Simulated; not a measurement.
Runs of the program on NaNiO2. It takes space group C2/m (No. 12, monoclinic). Conventional cell: a = 5.330 Å, b = 2.860 Å, c = 5.590 Å, α = 90.00°, β = 110.50°, γ = 90.00°. Ni (site symmetry 2/m) is surrounded by 6 O at 1.95 to 2.17 Å. Na (site symmetry 2/m) is surrounded by 6 O at 2.29 to 2.34 Å. Around O (site symmetry m) lie 3 Ni at 1.95 to 2.17 Å.

| task | level | cell | smearing | gap on the mesh (eV) | pressure (GPa) | moment (μB) | relaxed volume (Å³/atom) |
| --- | --- | --- | --- | --- | --- | --- | --- |
| single point | PBE | as given | gaussian 0.029 eV | none | -0.3 | 1.00 | - |
| relaxation of cell and atoms | revPBE+D4 | relaxed | fermi-dirac 0.05 eV | - | 0.0 | 1.00 | (a) |
| relaxation of cell and atoms | BLYP+D4 | relaxed | fermi-dirac 0.05 eV | - | 0.0 | 1.00 | 10.22 |
| relaxation of cell and atoms | BLYP+D3(BJ) | relaxed | fermi-dirac 0.05 eV | (b) | 0.0 | 1.00 | 9.82 |

Alike in all rows: potentials or basis built-in PAW; spin collinear, ferromagnetic start; k mesh 11 × 11 × 5; cutoff (eV) 420.

Q: Estimate the missing entries.

A: (a) 10.19; (b) 0.05.

Caveats: a cell with one magnetic atom can't hold antiferromagnetic order, which such compounds often take; the plane-wave basis is chosen anew once the cell has moved, so the energies of steps on either side of that aren't comparable (some runs); the PAW data sets come from PBE, with cores solved anew for the run's functional, which leaves a small shift of forces and pressure (some runs); semilocal functionals often make such compounds metallic where correlation or magnetic order opens a gap, which also shifts bond lengths (some runs); odd divisions of the mesh miss points on the zone boundary, where band edges often lie, so the gap on the mesh can be too wide (some runs).

A k mesh can miss the band edges.

A gap of «none» marks a metal or a gap under the smearing width.

Wall-clock times with 4 atoms in the input: PBE single point, 11 s; revPBE+D4 cell relaxation, 64 s; BLYP+D3(BJ) cell relaxation, 73 s; BLYP+D4 cell relaxation, 86 s. They ran on 2 threads of Intel Xeon Platinum 8488C (Sapphire Rapids). Launch command: `dft run input.yaml --threads 2 --pin off --max-ram 5632MiB --backend cpu --events-out ev --progress --plain --runs-dir out`. Each time covers all that its run computed. The hosts were shared, so the times are rough. The program was a development build.
